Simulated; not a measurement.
# CaAlSiH: moving Al off its site

CaAlSiH, P3m1, a = 4.143 Å, c = 4.698 Å (as given, not relaxed at this level: -1.7 GPa, forces to 0.06 eV/Å). The structure is a Materials Project entry; whether it is the stable form wasn't checked. The program: PBEsol, PAW, 420 eV, Γ-centred 9×9×8 mesh on 4 atoms, Gaussian smearing 0.03 eV; no spin polarisation.

```
Ca Al Si H
1.0
     4.14328    0.00000    0.00000
    -2.07164    3.58819    0.00000
     0.00000    0.00000    4.69823
Ca Al Si H
1 1 1 1
Direct
  0.00000 0.00000 0.99992
  0.66667 0.33333 0.45711
  0.33333 0.66667 0.56589
  0.66667 0.33333 0.08378
```

Atom 2 (Al) moves by x along the unit vector (0.000, 0.000, -1.000), with its periodic images; all else is held. y is the free energy of the cell over the start, F the force along the path summed over the moved atoms.

```
  x (Å) y (meV) F (eV/Å)
-0.1000        ?         ?
-0.0750    14.23      0.41
-0.0500     5.74      0.27
-0.0250     0.82      0.12
 0.0000     0.00     -0.06
 0.0250     3.80     -0.25
 0.0500    12.82     -0.47
 0.0750    27.66     -0.72
 0.0875    37.47     -0.85
 0.1000    49.00     -0.99
```

Problem. Fit y = c1 x + c2 x² + c3 x³ to the energies of the other rows, give the force constant, and predict energy and force of the missing row.

Solution. Least squares on the rows shown. y = 54.808 x + 3723.8 x² + 6246.4 x³. The force constant is 2 c2 = 7.45 eV/Å² (for all images moving together, not for a lone atom). The force −dy/dx at the missing row is 0.50 eV/Å (computed 0.52). At x = -0.1000 the fit asked for gives 25.51 meV. The run gave 25.84 meV, so the fit is 0.33 meV too low, a small miss on the scale of the series.

Time and hardware: 10 of the runs behind this (PBEsol single point; inputs of 4 atoms) needed 7.1 to 8.2 s of wall time each (median 7.7 s), on one thread (processor not recorded). The program was a development build.
